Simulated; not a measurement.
# AgBr (Fm-3m): a series of runs

The runs below take AgBr through phonons, elastic constants, Born charges and dielectric tensor, with LDA, PBE.

Program: an electronic-structure code. These are calculated values, not measurements. Logs are shortened: lines on timing, memory, paths and dates and some standing lists are left out, and cuts for length are marked.

**Measured values to compare with.**

A printed reference work, monograph reports, for a bulk crystal of AgBr: high-frequency dielectric constant 4.62.

The runs below are set against these values where they give the same quantity.

## 1. Starting point

It takes space group Fm-3m (No. 225, cubic). Conventional cell: a = 5.740 Å, b = 5.740 Å, c = 5.740 Å, α = 90.00°, β = 90.00°, γ = 90.00°. Ag (site symmetry m-3m) has 6 Br at 2.87 Å as nearest neighbours. Br (site symmetry m-3m) has 6 Ag at 2.87 Å as nearest neighbours.

## 2. Phonons, LDA

The input, input.yaml:

```yaml
crystal:
  lattice:
    - [0.0, 2.87015, 2.87015]
    - [2.87015, 0.0, 2.87015]
    - [2.87015, 2.87015, 0.0]
  atoms:
    - { symbol: Ag, position: [0.0, 0.0, 0.0] }
    - { symbol: Br, position: [0.5, 0.5, 0.5] }
hamiltonian:
  xc: lda
  pseudopotentials: { kind: paw }
kpoints:
  mp_grid: { grid: [6, 6, 6] }
scf:
  occupations: { method: fixed }
phonons:
  method: dfpt
  dielectric: true
  rigid_motions: translations
  qmesh: [2, 2, 2]
  temperatures: { t_max: 1000, t_step: 100 }
  qpath:
    path:
      - [[0.0, 0.0, 0.0], [0.5, 0.0, 0.5], [0.5, 0.25, 0.75], [0.375, 0.375, 0.75], [0.0, 0.0, 0.0], [0.5, 0.5, 0.5], [0.625, 0.25, 0.625], [0.5, 0.25, 0.75], [0.5, 0.5, 0.5], [0.375, 0.375, 0.75]]
      - [[0.625, 0.25, 0.625], [0.5, 0.0, 0.5]]
    npoints: 8
```

Potentials or basis: built-in PAW.

On the command line:

```sh
$ dft run input.yaml --threads 2 --pin off --max-ram 5632MiB --backend cpu --events-out ev --progress --plain --runs-dir out
```

The log of the run:

```text
Warning: RAYON_NUM_THREADS=2 ignored (pool sized by the plan → 2); use --threads N
Engine: dft, x86_64-unknown-linux-gnu
Pseudopotentials: kind: paw
Pseudopotential: Ag, paw, valence charge 19, recommended cutoff 420 eV (normal), Ag.paw
Pseudopotential: Br, paw, valence charge 7, recommended cutoff 420 eV (normal), Br.paw
Functional definition: SPW92
  exchange = slater_x
  correlation = pw_c
Crystal: 2 atoms, lattice volume = 47.287 Å³
Basis set: ecut = 420 eV, 941 PW (Γ), exchange–correlation on 60×60×60 points (8 copies of the dense FFT grid, shifted against one another)
Bands: 17, of which v1, the nominal top of the filled ones, is band 13 counted from 1 (12 counted from 0)
Symmetry: 48 space group operations
k-points: 30 of 216 (irreducible under 8 space group operations, time reversal used)
Non-local potential: Ag, projectors of the file, l = 0: 3, l = 1: 2, l = 2: 2, l = 3: 1
Non-local potential: Br, projectors of the file, l = 0: 2, l = 1: 2, l = 2: 2
PAW form: soft (Blöchl's): semilocal exchange-correlation on the pseudo side does not see the compensation charge
PAW frozen core: Ag, regenerated for the run's functional, and the local potential with it (the file was generated under x = pbe(κ = 0.804, μ = 0.2195149727645171), c = pbe(β = 0.06672455060314922))
PAW frozen core: Br, regenerated for the run's functional, and the local potential with it (the file was generated under x = pbe(κ = 0.804, μ = 0.2195149727645171), c = pbe(β = 0.06672455060314922))
PAW one-centre angular grid: Ag, 590 points (default); XC on 64 Gauss nodes
PAW one-centre angular grid: Br, 110 points (default); XC on 64 Gauss nodes
Initial density: superposition of atomic densities (neutral atoms: chi_scale 0, normalization atom), corrected by the library's trained network
Initial wavefunctions: pseudopotential atomic-orbital guess
Functional: x = slater, c = lda
SCF iter   1: F=—  HF=-10152.424382 eV  |F-HF|=—  |Δ(HF+E_count)|=         —  Δρ=9.28e-3  dr2=3.35e-2  ethr=1.77e-3  ⟨swp⟩=5.0  Hψ=2104  notcnv=0  defer=54
preconditioner: auto → none  [insulator: Δε(μ)=0.277 eV  Ē_g=10.376 eV  n_scr=14 (ndim 8)  ℏωp=22.9 eV  f_vac=0.022  ε∞_Penn≈5.9]
SCF iter   2: F=—  HF=-10152.417869 eV  |F-HF|=—  |Δ(HF+E_count)|=   6.51e-3  Δρ=4.52e-3  dr2=6.54e-3  ethr=1.29e-4  ⟨swp⟩=2.9  Hψ=1161  notcnv=0  defer=56
SCF iter   3: F=—  HF=-10152.415975 eV  |F-HF|=—  |Δ(HF+E_count)|=   1.89e-3  Δρ=1.82e-3  dr2=7.07e-4  ethr=2.52e-5  ⟨swp⟩=2.9  Hψ=918  notcnv=0  defer=58
SCF iter   4: F=—  HF=-10152.415818 eV  |F-HF|=—  |Δ(HF+E_count)|=   1.58e-4  Δρ=4.75e-4  dr2=6.30e-5  ethr=2.72e-6  ⟨swp⟩=2.2  Hψ=785  notcnv=0  defer=58
SCF iter   5: F=—  HF=-10152.415801 eV  |F-HF|=—  |Δ(HF+E_count)|=   1.65e-5  Δρ=3.56e-5  dr2=2.84e-7  ethr=2.42e-7  ⟨swp⟩=1.3  Hψ=550  notcnv=0  defer=2
SCF iter   6: F=—  HF=-10152.415768 eV  |F-HF|=—  |Δ(HF+E_count)|=   3.30e-5  Δρ=5.19e-6  dr2=6.27e-9  ethr=1.09e-9  ⟨swp⟩=2.0  Hψ=771  notcnv=0  defer=2
SCF iter   7: F=-10152.415768 eV  HF=-10152.415768 eV  |F-HF|=9.09e-12  |Δ(HF+E_count)|=  7.28e-11  Δρ=2.94e-7  dr2=1.91e-11  ethr=1.00e-12  ⟨swp⟩=8.1  Hψ=3629  notcnv=0
SCF 1 converged in 7 iterations: F = -10152.415768 eV  dr2 = 1.91e-11
NSCF: frozen V_eff on 9 k-points
DFPT response loops at Γ: preconditioner auto → none (the input reference at scf.mixing.eps_inf says where Resta's filter doesn't serve); β = 0.50; Broyden in place of MSR1
── the response to a field inside a basis, on 6×6×6 k-points: an SCF that follows is theirs, and a resumed run solves both again ──
Bands: 14, of which v1, the nominal top of the filled ones, is band 13 counted from 1 (12 counted from 0)
k-points: 28 of 216 (irreducible under 12 space group operations)
Initial density: handed on by an earlier stage of this run
[... 42 lines left out ...]
--- Phonons (Γ-DFPT): 2 representative perturbations + reference, on 30 of 216 k-points (Σ response iterations 6) ---
  k mesh reduced under 8 symmetry operations, with k and −k counted as one. Each operation leaves every solved perturbation unchanged. A smaller set is not considered because the run solves the response to a homogeneous field
  ASR residual: 4.359e-5 → 0.000e0 eV/Å²; symmetrization residual: 1.219e-5 eV/Å²
  ASR residual per site (eV/Å²): 4.36e-5 3.49e-5
  Γ frequencies (cm⁻¹): 0.00 0.00 0.00 63.56 63.56 63.56
  ε∞ (high-frequency dielectric tensor):
        6.581244     0.000000     0.000000
        0.000000     6.581244    -0.000000
        0.000000    -0.000000     6.581244
  ε⁰ (static dielectric tensor: ions relaxed, cell fixed):
       20.014192    -0.000000    -0.000000
       -0.000000    20.014192     0.000000
       -0.000000     0.000000    20.014192
  ε⁰ − ε∞ (ionic part):
       13.432948    -0.000000    -0.000000
       -0.000000    13.432948     0.000000
       -0.000000     0.000000    13.432948
  softest optical mode at Γ: 63.56 cm⁻¹; the repairs (sum rule, projections) moved no ω² at Γ by more than (0.61 cm⁻¹)²
  Born effective charges Z* (e; rows j = field, columns β = displacement):
    site 0:
         1.54723    0.00000   -0.00000
        -0.00000    1.54723   -0.00000
        -0.00000    0.00000    1.54723
    site 1:
        -1.54723   -0.00000    0.00000
         0.00000   -1.54723    0.00000
         0.00000   -0.00000   -1.54723
  Z* charge neutrality: 7.738e-5 e pre-enforcement
  solved inside a basis spanned on kpoints, on 6×6×6 k-points, its susceptibility summed on 10×10×10: ε∞ is read to err by 1.8e-2, Z* by 1.9e-2 e (field_mesh: kpoints solves on kpoints); Z* is corrected for what the basis lacks
  optical modes at Γ without the LO–TO term, one row a degenerate level:
      ω (cm⁻¹)  modes    IR ((D/Å)²/amu)
         63.56      3             3.6096
  optical modes at Γ + LO–TO along q̂ = [1.0000, 0.0000, 0.0000]:
      ω (cm⁻¹)  modes    IR ((D/Å)²/amu)
         63.56      2             2.4064
        110.84      1             1.2032
  optical modes at Γ + LO–TO along q̂ = [0.0000, 1.0000, 0.0000]:
      ω (cm⁻¹)  modes    IR ((D/Å)²/amu)
         63.56      2             2.4064
        110.84      1             1.2032
  optical modes at Γ + LO–TO along q̂ = [0.0000, 0.0000, 1.0000]:
      ω (cm⁻¹)  modes    IR ((D/Å)²/amu)
         63.56      2             2.4064
        110.84      1             1.2032
--- Phonons (arbitrary-q DFPT): 3 irreducible q on the 2×2×2 mesh ---
  q = [0.0000, 0.0000, 0.0000] (star 1, of the zone-centre solve; hermiticity 3.58e-5, symmetrization 1.22e-12): -0.00 -0.00 0.00 63.56 63.56 63.56
  q = [0.0000, 0.0000, -0.5000] (star 4, 2 solved perturbations on 68 of 216 k-point pairs; hermiticity 2.51e-13, symmetrization 8.22e-12): -32.20 -32.20 53.95 53.95 88.78 120.96
  q = [0.0000, -0.5000, -0.5000] (star 3, 4 solved perturbations in 152 linear systems a pass and spin channel, the states on 46 of 216 k-point pairs; hermiticity 6.56e-6, symmetrization 1.33e-12): 34.43 34.43 49.15 89.01 89.01 114.34
  sum rule: each row above includes the acoustic sum rule's correction from the zone centre's row sums; it moved no ω² by more than (0.34 cm⁻¹)²
  mesh force constants: q→R imaginary residual 3.56e-17; ASR residual 4.359e-5 → 0.000e0 eV/Å²; symmetrization residual 1.332e-15 eV/Å²
  interpolated dispersion: 83 rows × 6 modes
  density of states and harmonic sums: on the 20×20×20 q-mesh, interpolated from the force constants of a 2×2×2 supercell (with the dipole–dipole term)
  largest difference from the sums on the solved wave vectors: F 3.09e-1 eV, S 4.05e-4 and C_V 9.57e-5 eV/K
  zero-point energy: 0.022848 eV/cell   skipped modes (ω ≤ 0): 82, of them read as no rigid motion or as one in doubt: 79 (2.645e-1 modes/cell left out, lowest -32.20 cm⁻¹)   left out of the sums: 4.41e-2 of the cell's modes: C_V's classical limit lies that fraction below 3 k_B per atom; for a crystal, a wire or a layer, F and S can be off by more, and a phonons.interpolated_qmesh denser along its periods is the remedy for the sampling
```

optical_modes.tsv:

```text
# format = dft-optical-modes/1
# cell_volume_ang3 = 4.728721959745676e1
# eps_inf = 6.581244367336119e0 4.625929269271485e-18 1.474514954580286e-17 4.625929269271485e-18 6.581244367336117e0 -1.850371707708594e-17 1.474514954580286e-17 -1.850371707708594e-17 6.581244367336115e0
[... 8 lines left out ...]
0e0	1e0	0e0	1.1084294490617253e2	1	1.20321030410317e0	2.9603817803409904e-37	1.2425490336188532e-19	2.3218680630087912e-38	5.215300645342134e-2	9.745482616602716e-21	1.821072990592189e-39
0e0	0e0	1e0	6.3561338448068064e1	2	2.406420608206342e0	5.21530064534214e-2	-1.0988031650237313e-18	-6.651672568756812e-19	5.215300645342136e-2	6.574582070855703e-18	8.372974034591265e-34
0e0	0e0	1e0	1.1084294490617256e2	1	1.2032103041031703e0	4.689565305148107e-36	7.346059114753598e-36	-4.945451745019155e-19	1.1507374565871427e-35	-7.74689731438225e-19	5.2153006453421344e-2
```

Wall time 30 s (2 threads of Intel Xeon Platinum 8259CL at 2.50GHz (Skylake/Cascade Lake), shared host); peak memory 0.57 GiB.

What came out:

| Quantity | Value |
| --- | --- |
| Free energy | -10152.4158 eV |
| Band gap on the k mesh | 0.38 eV, indirect (least direct gap 2.31 eV) |
| Electronic dielectric tensor (diagonal) | 6.58 |
| Born charges (mean of the diagonal) | Ag +1.55; Br -1.55 e |
| Highest phonon frequency, LO-TO splitting left out | 121 cm⁻¹ |
| Most unstable mode | 32i cm⁻¹ |
| Static dielectric tensor (diagonal) | 20.01 |

Levels at points of the mesh, in eV from the valence-band top:
| k point | band 10 | band 11 | band 12 | band 13 | band 14 | band 15 | band 16 | band 17 |
| --- | --- | --- | --- | --- | --- | --- | --- | --- |
| (0.00, 0.00, 0.00) | -2.85 | -1.93 | -1.93 | -1.93 | 0.38 | 9.85 | 9.85 | 9.85 |
| (0.00, 0.00, -0.50) | -2.54 | -2.20 | 0.00 | 0.00 | 3.50 | 6.37 | 6.59 | 6.59 |
| (0.00, -0.50, -0.50) | -2.69 | -2.43 | -2.43 | -2.34 | 1.34 | 6.93 | 8.84 | 10.79 |
| (-0.50, 0.00, -0.50) | -2.69 | -2.43 | -2.43 | -2.34 | 1.34 | 6.93 | 8.84 | 10.79 |

Phonon frequencies in cm⁻¹ (negative: imaginary):
```csv
q point,frequencies
"(0.000, 0.000, 0.000)",0 0 0 64 64 64
"(0.000, 0.000, -0.500)",-32 -32 54 54 89 121
"(0.000, -0.500, -0.500)",34 34 49 89 89 114
```

Electronic dielectric tensor:
```
6.58 0.00 0.00
0.00 6.58 0.00
0.00 0.00 6.58
```

Born effective charge tensors (e):
atom 1, Ag
```
1.55 0.00 0.00
0.00 1.55 0.00
0.00 0.00 1.55
```
atom 2, Br
```
-1.55  0.00  0.00
 0.00 -1.55  0.00
 0.00  0.00 -1.55
```

Static dielectric tensor, electrons and zone-centre modes:
```
20.01  0.00  0.00
 0.00 20.01  0.00
 0.00  0.00 20.01
```

Caveat: some modes are imaginary; the gap is small at this level, which inflates the dielectric constant; the q mesh is small, so phonon branches between its points and thermal values are rough; the PAW data sets come from PBE, with cores solved anew for the run's functional, which leaves a small shift of forces and pressure.

(Part 1 of 3 ends here.)
